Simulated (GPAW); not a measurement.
Crystal: Ti3Pt.

```
Pt Ti
1.0
     5.03000    0.00000    0.00000
     0.00000    5.03000    0.00000
     0.00000    0.00000    5.03000
Pt Ti
2 6
Direct
  0.50000 0.50000 0.50000
  0.00000 0.00000 0.00000
  0.00000 0.50000 0.25000
  0.00000 0.50000 0.75000
  0.50000 0.25000 0.00000
  0.75000 0.00000 0.50000
  0.50000 0.75000 0.00000
  0.25000 0.00000 0.50000
```

| Quantity | Value |
| --- | --- |
| Program | GPAW 26.7.0 |
| Task | relaxation of cell and atoms |
| Functional | PBEsol |
| Dispersion | D3 |
| Potentials or basis | PAW data sets generated in the run's folder for this functional |
| Cutoff | 600 eV |
| Basis | pw |
| k mesh | 5 × 5 × 5 |
| Occupations | fermi-dirac, width 0.05 eV |
| Spin | no spin polarisation |

At the start: pressure -11.4 GPa; volume 15.91 Å³/atom.

Where does the relaxation end?

Over 4 steps the energy falls by 37.0 meV/atom and the volume is 14.81 Å³/atom (-6.9 %); space group Pm-3n (No. 223, to 0.05 Å).

Step by step:
| step | energy change (eV) | largest force (eV/Å) | pressure (GPa) | volume (Å³) |
| --- | --- | --- | --- | --- |
| 1 | 0.0000 | 0.0000 | -11.35 | 127.26 |
| 2 | -0.0493 | 0.0000 | -10.55 | 126.50 |
| 3 | -0.2897 | 0.0000 | 1.23 | 117.62 |
| 4 | -0.2957 | 0.0000 | -0.10 | 118.46 |

Final structure:
```xyz
8
Lattice="4.9113 0.0000 0.0000 0.0000 4.9113 0.0000 0.0000 0.0000 4.9113" Properties=species:S:1:pos:R:3 pbc="T T T"
Pt    2.4556    2.4556    2.4556
Pt    0.0000    0.0000    0.0000
Ti    0.0000    2.4556    1.2278
Ti    0.0000    2.4556    3.6834
Ti    2.4556    1.2278    0.0000
Ti    3.6834    0.0000    2.4556
Ti    2.4556    3.6834    0.0000
Ti    1.2278    0.0000    2.4556
```

Caveat: the real-space grid changes only in steps as the cell moves; pairwise dispersion overbinds metals, which lowers pressure and volume.

Time and hardware: the PBEsol+D3 cell relaxation behind this (8 atoms in its input) took 6.3 min (wall time) on one thread of Arm Neoverse V2. The host was shared with other jobs, which can slow a run.
